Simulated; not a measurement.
## A series in volume scale on NbRu

All results are calculated. Periodic Kohn-Sham DFT of a crystal at fixed atoms, scaled to volume_scale times the given cell; pressure positive in compression, energy less spherical unpolarised free atoms, largest_vzz the field gradient of largest size among the nuclei.

The cell before it is scaled or strained (space group Pm-3m, No. 221):
```
CELL_PARAMETERS angstrom
3.18400 0.00000 0.00000
0.00000 3.18400 0.00000
0.00000 0.00000 3.18400
ATOMIC_POSITIONS crystal
Nb 0.00000 0.00000 0.00000
Ru 0.50000 0.50000 0.50000
```

Settings of every row: method frozen-core PAW; functional PBE; relativity scalar; k mesh 10x10x10; filling fermi-dirac; smearing width 0.05 eV; wave cutoff 420 eV; paw set soft_2.

Atom start moment: 0 on all atoms.

| row | volume scale | V (Å³/atom) | pressure (GPa) |
| --- | --- | --- | --- |
| 1 | 0.95 | 15.332 | 10.684 |
| 2 | 0.975 | 15.736 | 3.839 |
| 3 | 1 | 16.139 | -2.158 |
| 4 | 1.025 | 16.543 | ? |
| 5 | 1.05 | 16.946 | -11.979 |

Question: what pressure should row 4 give?

Worked fit of pressure. Take u = (V_r/V)^(2/3) − 1 with V_r = 15.938 Å³ an atom, which is twice the finite (Eulerian) strain; such expansions in the strain, on which the Birch-Murnaghan equation of state is built, carry the rest volume and the bulk modulus. The shown rows have u = 0.02618, 0.00854, -0.00832, -0.04006. Least squares give pressure = 0.7339 + 355.294 × u + 947.11 × u² GPa; a straight line predicts inner rows, each left out in turn, worse (root mean square 0.65 against 0.0037 GPa). The rows lie off it by -0.001, 0.002, -0.001, 0.000. The pressure vanishes at u = -0.0021, or V = 15.99 Å³ an atom, and there the bulk modulus at fixed shape and fractions is B = −V dP/dV = (2/3)(1 + u) dP/du = 234 GPa. The withheld row has u = -0.02453, so the fit gives 0.7339 + 355.294 × (-0.02453) + 947.11 × (-0.02453)² = -7.412 GPa.

The calculation gave -7.402 GPa. The fit lies 0.010 GPa (0.044 % of the column's range) below it; its largest miss of a shown row is 0.002 GPa.

Time and hardware: 5 timed runs behind this (inputs of 2 atoms) needed 2 to 11 s of wall time each (median 2.1 s), on one thread (processor not recorded). The program was a development build.
